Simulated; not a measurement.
# CuI under changes of volume

One of the cells (27.401 Å³/atom); the others are scaled copies at fixed shape and fractional positions:

```xyz
4
Lattice="4.0902 0.0000 0.0000 0.0000 4.0902 0.0000 0.0000 0.0000 6.5515" Properties=species:S:1:pos:R:3 pbc="T T T"
I     0.0000    2.0451    4.8680
I     2.0451    0.0000    1.6835
Cu    0.0000    0.0000    0.0000
Cu    2.0451    2.0451    0.0000
```

Measurements of this composition are mostly on another form, of space group No. 216.

- Program: an electronic-structure code
- Functional: r2SCAN
- Potentials or basis: all-electron LAPW, scalar-relativistic
- Cutoff: 255 eV (chosen from the basis error)
- Basis error allowed: 0.002 eV/atom
- k mesh: 7 × 7 × 4
- Occupations: fermi-dirac, width 0.05 eV
- Spin: no spin polarisation

```tsv
volume (Å³/atom)	energy over the lowest point (meV/atom)	pressure (GPa)	gap on the mesh (eV)	largest force (eV/Å)
25.757	17.72	3.5	2.22	0.583
26.305	7.99	2.3	2.18	0.369
26.853	?	?	?	?
27.401	0.00	0.2	2.09	0.006
27.949	0.86	-0.7	2.05	0.169
28.497	4.47	-1.4	2.01	0.319
29.045	10.54	-2.1	1.97	0.456
```

Problem. What does the run at 26.853 Å³/atom give?

Solution. Energy over the lowest point 2.23 meV/atom; pressure 1.2 GPa; gap on the mesh 2.13 eV; largest force 0.173 eV/Å.

Worked out: A Birch-Murnaghan fit of order 3 (a polynomial in V^(-2/3)) to the other rows has its minimum at 27.51 Å³/atom with B0 = V·E''(V) = 44 GPa and B' = 5.1 at fixed shape and positions, which overstates the stiffness. It gives 2.24 meV/atom at 26.853 Å³/atom, against the run's 2.23, and -dE/dV = 1.1 GPa, against 1.2. A straight line through the other rows of the gap, of slope -2.09 eV per unit of ln V (its deformation potential), gives 2.13 eV, against the run's 2.13.

Energies are extrapolated to zero smearing.

Caveats: spin-orbit coupling is left out, which moves the levels of the heavy elements; an odd mesh through Γ misses points on the zone boundary, where band edges often lie (some runs).

Timing: 7 timed runs behind this (r2SCAN single point; inputs of 4 atoms) needed 23 to 25 s of wall time each (median 25 s), on 2 threads of Arm Neoverse V1. Launch command: `dft run input.yaml --threads 2 --pin off --max-ram 8192MiB --backend cpu --events-out ev --progress --plain --runs-dir out`. The hosts were shared with other jobs. The program was a development build.
